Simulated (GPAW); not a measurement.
# BeSe (F-43m) in GPAW: single point with LDA

Aim: the single point of BeSe with LDA.

Everything below comes from runs of GPAW 26.7.0. Logs are shortened: lines on timing, memory, paths and dates and some standing lists are left out, and cuts for length are marked. The log counts tension as positive stress, the text compression.

## 1. The structure

Symmetry: F-43m, No. 216, cubic system. Conventional cell: a = 5.070 Å, b = 5.070 Å, c = 5.070 Å, α = 90.00°, β = 90.00°, γ = 90.00°. Around Se (site symmetry -43m) lie 4 Be at 2.20 Å. Be (site symmetry -43m) is surrounded by 4 Se at 2.20 Å.

## 2. Single point, LDA

Contents of run.py:

```python
from ase import Atoms
from ase.dft.bandgap import bandgap
from ase.io import write
from ase.units import GPa
from gpaw import GPAW, PW

atoms = Atoms(['Se', 'Be'],
              cell=[[0.0, 2.535, 2.535],
                    [2.535, 0.0, 2.535],
                    [2.535, 2.535, 0.0]],
              scaled_positions=[[0.75, 0.75, 0.75],
                                [0.0, 0.0, 0.0]],
              pbc=True)

calc = GPAW(mode=PW(600),
            xc='LDA',
            kpts={'size': (7, 7, 7), 'gamma': True},
            occupations={'name': 'fermi-dirac', 'width': 0.05},
            nbands=11,
            maxiter=120,
            txt='gpaw.txt')
atoms.calc = calc
energy = atoms.get_potential_energy()
forces = atoms.get_forces()
stress = atoms.get_stress()
calc.write('gs.gpw')
write('result.traj', atoms)
print(f'Energy: {energy:.6f} eV')
print('Forces (eV/A):')
print(forces.round(4))
print('Stress (GPa):', (stress / GPa).round(3))
print('Fermi level:', round(calc.get_fermi_level(), 4), 'eV')
print(f'Gap: {bandgap(calc)[0]:.4f} eV, direct: {bandgap(calc, direct=True)[0]:.4f} eV')
```

Potentials or basis: the program's PAW data sets (release 1.2.1) made for this functional, pw.

Started as:

```bash
OMP_NUM_THREADS=1 python run.py
```

gpaw.txt:

```text
__  _  _
 | _ |_)|_||  |
 |__||  | ||/\| - 26.7.0

Input parameters:
  mode=PW(ecut=600.0),
  kpts=MonkhorstPack(size=(7, 7, 7), gamma=True),
  maxiter=120,
  nbands=11,
  occupations=Occupations(name='fermi-dirac', width=0.05),
  xc=XC(name='LDA')

Diagonalizing LCAO Hamiltonian
Converting LCAO to pw mode

                   Se

       Be

Atoms  # Å, Bohr magnetons
|   | symbol |        x |        y |        z |    initial magnetic moments |
|---|--------|----------|----------|----------|-----------------------------|
| 0 |     Se | 3.802500 | 3.802500 | 3.802500 | ( 0.0000,  0.0000,  0.0000) |
| 1 |     Be | 0.000000 | 0.000000 | 0.000000 | ( 0.0000,  0.0000,  0.0000) |

Unit cell  # Å
| periodic |        x |        y |        z |  lengths |    angles |
|----------|----------|----------|----------|----------|-----------|
|      yes | 0.000000 | 2.535000 | 2.535000 | 3.585031 | 60.000000 |
|      yes | 2.535000 | 0.000000 | 2.535000 | 3.585031 | 60.000000 |
|      yes | 2.535000 | 2.535000 | 0.000000 | 3.585031 | 60.000000 |

Number of symmetries: 24
Symmetry operations  # r_c * U_cc + t_c -> r_c
|    | kind |            matrix            |
|----|------|------------------------------|
|  0 |  E   |  1, 0, 0,  0, 1, 0,  0, 0, 1 |
|  1 |  σ   |  1, 0, 0,  0, 0, 1,  0, 1, 0 |
|  2 |  σ   |  1, 0,-1,  0, 1,-1,  0, 0,-1 |
|  3 |  C3  |  1, 0,-1,  0, 0,-1,  0, 1,-1 |
|  4 |  C3  |  1,-1, 0,  0,-1, 1,  0,-1, 0 |
|  5 |  σ   |  1,-1, 0,  0,-1, 0,  0,-1, 1 |
|  6 |  σ   |  0, 1, 0,  1, 0, 0,  0, 0, 1 |
|  7 |  C3  |  0, 1, 0,  0, 0, 1,  1, 0, 0 |
|  8 |  C2  |  0, 1,-1,  1, 0,-1,  0, 0,-1 |
|  9 |  S4  |  0, 1,-1,  0, 0,-1,  1, 0,-1 |
| 10 |  C3  |  0, 0, 1,  1, 0, 0,  0, 1, 0 |
| 11 |  σ   |  0, 0, 1,  0, 1, 0,  1, 0, 0 |
| 12 |  S4  |  0, 0,-1,  1, 0,-1,  0, 1,-1 |
| 13 |  C3  |  0, 0,-1,  0, 1,-1,  1, 0,-1 |
| 14 |  S4  |  0,-1, 1,  1,-1, 0,  0,-1, 0 |
| 15 |  C2  |  0,-1, 1,  0,-1, 0,  1,-1, 0 |
| 16 |  C3  |  0,-1, 0,  1,-1, 0,  0,-1, 1 |
| 17 |  S4  |  0,-1, 0,  0,-1, 1,  1,-1, 0 |
| 18 |  S4  | -1, 1, 0, -1, 0, 1, -1, 0, 0 |
| 19 |  C3  | -1, 1, 0, -1, 0, 0, -1, 0, 1 |
| 20 |  C3  | -1, 0, 1, -1, 1, 0, -1, 0, 0 |
| 21 |  S4  | -1, 0, 1, -1, 0, 0, -1, 1, 0 |
| 22 |  σ   | -1, 0, 0, -1, 1, 0, -1, 0, 1 |
| 23 |  C2  | -1, 0, 0, -1, 0, 1, -1, 1, 0 |

BZ-sampling:
  Number of BZ points: 343
  Number of IBZ points: 20

  Monkhorst-Pack size: [7, 7, 7]
  Monkhorst-Pack shift: [0, 0, 0]

K-points  # in reciprocal-cell coordinates
|     |                                coordinates |     weight |
|-----|--------------------------------------------|------------|
|   0 | (  0.00000000,   0.00000000,   0.00000000) | 0.00291545 |
|   1 | (  0.14285714,   0.14285714,   0.00000000) | 0.01749271 |
|   2 | (  0.14285714,   0.14285714,   0.14285714) | 0.02332362 |
|   3 | (  0.28571429,   0.14285714,   0.14285714) | 0.03498542 |
|   4 | (  0.28571429,   0.28571429,   0.00000000) | 0.01749271 |
|   5 | (  0.28571429,   0.28571429,   0.14285714) | 0.06997085 |
|   6 | (  0.28571429,   0.28571429,   0.28571429) | 0.02332362 |
|   7 | (  0.42857143,  -0.28571429,  -0.28571429) | 0.03498542 |
|   8 | (  0.42857143,   0.28571429,  -0.42857143) | 0.13994169 |
|   9 | (  0.42857143,   0.28571429,  -0.28571429) | 0.06997085 |
| ... |                                            |            |
|  19 | (  0.42857143,   0.42857143,   0.42857143) | 0.02332362 |

Plane wave coefficients: 1096
Cutoff: 600.0 eV

Spin-components: 1 (collinear spins)
Bands:           11
Projectors:      8
Spin-degeneracy: 2
Datatype:        complex128

Parallelization:
  kpt:    1
  domain: 1
  band:   1

Density:
  Valence electrons: 8.0
  Components: 1
  Grid points: [21 21 21]
  Charge: 0.0  # |e|

Potential:
  Grid points: [21 21 21]

species:
  Se:
    name:    Selenium
    Z:       34.0
    valence: 6
    core:    28
    charge:  0.0  # [|e|]
    compensation charges:
      type: gauss
      rc: 0.27  # [Å]
      lmax: 2
    cutoffs:
      filter: 1.77  # [Å]
      core: 2.67  # [Å]
    projectors
    | kind |    occ | energy [eV] | rcut [Å] |
    |------|--------|-------------|----------|
    |   4s |  2.000 |     -17.472 |    0.847 |
    |   4p |  4.000 |      -6.656 |    1.005 |
    |    s |        |       9.739 |    0.847 |
    |    p |        |      20.555 |    1.005 |
    |    d |        |       0.000 |    0.847 |

    Using partial waves for Se as LCAO basis

  Be:
    name:    Beryllium
    Z:       4.0
    valence: 2
    core:    2
    charge:  0.0  # [|e|]
    compensation charges:
      type: gauss
      rc: 0.25  # [Å]
      lmax: 2
    cutoffs:
      filter: 1.42  # [Å]
      core: 1.84  # [Å]
    projectors
    | kind |    occ | energy [eV] | rcut [Å] |
    |------|--------|-------------|----------|
    |   2s |  2.000 |      -5.600 |    0.794 |
    |   2p |  0.000 |      -2.099 |    0.794 |
    |    s |        |      21.612 |    0.794 |

    Using partial waves for Be as LCAO basis

Reference energy: -66410.362087  # eV

eigensolver:
  PPCG
  Converge bands: occupied
  niter=2

density mixing:
  MSR1-Mixer
  Pratt-step length: 0.05
  Maximum mixing coefficient: 0.75
  Old densities: 10
  SVD Regularization: 0.005
  Good broyden scale: 1.0
  Trust region scale: 1.0
  Backstep threshold: 4.0
  History deletion threshold: 6.0
  Fourier metric: weight=20.0, sigma=0.015

occupation numbers:
  Fermi-Dirac:
    width: 0.0500  # eV

poisson solver:
  ecut: 4800.0  # eV

xc functional:
  name: None

convergence criteria:
- Maximum [total energy] change in last 3 cyles: 0.0005 eV / valence electron
- Maximum integral of absolute [dens]ity change: 0.0001 electrons / valence electron
- Maximum integral of absolute [eigenst]ate change: 4e-08 eV^2 / valence electron
maximum number of iterations: 120

SCF iterations
|iter     | |      energy | eigst |  dens |
|---------|-|-------------|-------|-------|
|iter:   1| |  -10.156454 | -0.25 |       |
|iter:   2| |  -10.137212 | -2.50 | -0.94 |
|iter:   3| |   -9.996701 | -2.33 | -0.97 |
|iter:   4| |   -9.993123 | -3.27 | -1.59 |
|iter:   5| |   -9.993064c| -4.53 | -2.25 |
|iter:   6| |   -9.993066c| -5.64 | -3.66 |
|iter:   7| |   -9.993066c| -6.78 | -4.07c|
|iter:   8| |   -9.993066c| -7.60c| -4.71c|

Converged in 8 steps
Energy contributions relative to reference atoms: (reference = -66410.362087)

Energy contributions:
  Kinetic:          17.550134
  Coulomb:         -15.640843
  Zero:             -0.041142
  External:          0.000000
  Xc:              -11.861214
  Entropy:          -0.000000
  Spinorbit:         0.000000
  ----------------------------
  Free energy:      -9.993066
  Extrapolated:     -9.993066

dipole moment: (-1.268182, -1.268182, -1.268182)  # |e|*Ang

Fermi level: 6.552
Eigenvalues  # (at kpt = [0.000, 0.000, 0.000])
| band index |      eig [eV] | occ [0-2] |
|------------|---------------|-----------|
|          0 |        -8.975 |     2.000 |
|          1 |         5.154 |     2.000 |
|          2 |         5.154 |     2.000 |
|          3 |         5.154 |     2.000 |
|          4 |         9.645 |     0.000 |
|          5 |        10.098 |     0.000 |
|          6 |        10.098 |     0.000 |
|          7 |        10.098 |     0.000 |
|          8 |        17.301 |     0.000 |
|          9 |        17.937 |     0.000 |
|         10 |        17.938 |     0.000 |

Gap: 2.522 eV
Transition (v -> c):
  (s=0, k=0, n=3, [0.00, 0.00, 0.00]) -> (s=0, k=16, n=4, [0.43, 0.43, 0.00])
Direct/indirect transitions are different
Direct gap: 4.491 eV
Transition at: (s=0, k=0, n=3, [0.00, 0.00, 0.00])

Forces  # eV/Ang
|        x |        y |        z |
|----------|----------|----------|
|  0.00000 | -0.00000 | -0.00000 |  # Se   0
| -0.00000 | -0.00000 |  0.00000 |  # Be   1

Stress tensor  # eV/Ang^3
|         x |         y |         z |
|-----------|-----------|-----------|
| -0.006673 | -0.000000 | -0.000000 |
| -0.000000 | -0.006673 |  0.000000 |
| -0.000000 |  0.000000 | -0.006673 |

# Writing to gs.gpw (mode='')
```

Run time: 5 s. Hardware: 1 thread of AMD EPYC 7R43 (Zen 3), shared host; peak memory 0.13 GiB.

What came out:

```
Free energy            : -9.9931 eV
Pressure               : 1.1 GPa
Band gap on the k mesh : 2.52 eV, indirect (least direct gap 4.49 eV)
```

Levels at points of the mesh, in eV from the valence-band top:
```csv
k point,band 1,band 2,band 3,band 4,band 5,band 6,band 7
"(0.00, 0.00, 0.00)",-14.13,0.00,0.00,0.00,4.49,4.94,4.94
```

Caveat: the cutoff is short for stress and forces, so pressures can be off by a GPa or more; an odd mesh through Γ misses points on the zone boundary, where band edges often lie.
